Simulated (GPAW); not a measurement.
## SrFeO3 in GPAW: the effect of Hubbard term

Crystal: SrFeO3.

```
Sr Fe O
1.0
     3.82881    0.00000    0.00000
     0.00000    3.82881    0.00000
     0.00000    0.00000    3.82881
Sr Fe O
1 1 3
Direct
  0.00000 0.00000 0.00000
  0.50000 0.50000 0.50000
  0.50000 0.50000 0.00000
  0.50000 0.00000 0.50000
  0.00000 0.50000 0.50000
```

The cell is a database's computed one.

Alike in all runs:

| Item | Value |
| --- | --- |
| Program | GPAW 26.7.0 |
| Task | single point |
| Functional | PBEsol |
| Potentials or basis | PAW data sets generated in the run's folder for this functional |
| Cutoff | 800 eV |
| Basis | pw |
| k mesh | 5 × 5 × 5 |
| Occupations | fermi-dirac, width 0.05 eV |
| Spin | collinear spin, ferromagnetic start |
| Starting moments | [0.0, 3.0, 0.0, 0.0, 0.0] μB |
| Maxiter | 150 |

| Hubbard term | pressure (GPa) | moment (μB) |
| --- | --- | --- |
| none | ? | ? |
| Fe d U = 2 eV | 0.4 | 3.84 |
| Fe d U = 3 eV | 2.5 | 4.00 |
| Fe d U = 4 eV | 4.0 | 4.03 |
| Fe d U = 5 eV | 5.7 | 4.14 |
| Fe d U = 6 eV | 7.2 | 4.25 |
| Fe d U = 8 eV | 10.2 | 4.42 |

What does the run with Hubbard term none give?

Pressure -4.7 GPa; moment 3.10 μB.

Worked out: A parabola through the other rows of the pressure, of slope 2.02 GPa per eV there, extrapolates to -3.4 GPa, against the run's -4.7. A parabola through the other rows of the moment, of slope 0.106 μB per eV there, extrapolates to 3.65 μB, against the run's 3.10.

Caveats: a cell with one magnetic atom can't hold antiferromagnetic order, which such compounds often take.

Runs at the PBE level aren't shown here.

Wall times with 5 atoms in the input: PBEsol single point, 39 s; PBEsol+U single point (6 runs), 38 to 42 s each. They ran on one thread of Arm Neoverse V2. This isn't a like-for-like benchmark. The hosts were shared, so the times are rough.
